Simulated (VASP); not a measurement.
Here is a VASP 6.6.1 calculation.

The input INCAR:

```
SYSTEM = ScHO2
ALGO = Normal ; EDIFF = 1E-6
ENCUT = 520 ; GGA = PS
ISIF = 2 ; ISMEAR = 0
LASPH = .True. ; LCHARG = .False.
LREAL = .False. ; LWAVE = .False.
NBANDS = 20 ; NELM = 60
PREC = Accurate ; SIGMA = 0.02
```

The input KPOINTS:

```
k-points
0
Gamma
  9 9 9
  0 0 0
```

The input POSCAR:

```
ScHO2
1.0
    1.6165890435      0.9333381194      4.5309241552
   -1.6165890435      0.9333381194      4.5309241552
    0.0000000000     -1.8666762389      4.5309241552
Sc H O
1 1 2
Direct
    0.0110352763      0.0110352763      0.0110352763
    0.5000000000      0.5000000000      0.5000000000
    0.5897010000      0.5897010000      0.5897010000
    0.4102990000      0.4102990000      0.4102990000
```

Potentials or basis: VASP PAW PBE potentials, release 64 (Sc_sv, H, O).

The run is started by

```bash
$ cat potpaw_PBE.64/Sc_sv/POTCAR potpaw_PBE.64/H/POTCAR potpaw_PBE.64/O/POTCAR > POTCAR
$ mpirun -np 1 vasp_std > vasp.out
```

(1) Estimate the pressure.

(2) Estimate the band gap on the k mesh.

## Answers

(1) -3.9 GPa.

(2) 3.92 eV, indirect (least direct gap 4.39 eV).

Caveat: the PAW data sets were made with another functional, which shifts forces and pressure a little; an odd mesh through Γ misses points on the zone boundary, where band edges often lie.

Time and hardware: the PBEsol single point behind this (4 atoms in its input) took 2 min (wall time) on one MPI rank of Intel Xeon Platinum 8488C (Sapphire Rapids). The host was shared, so the time is rough.
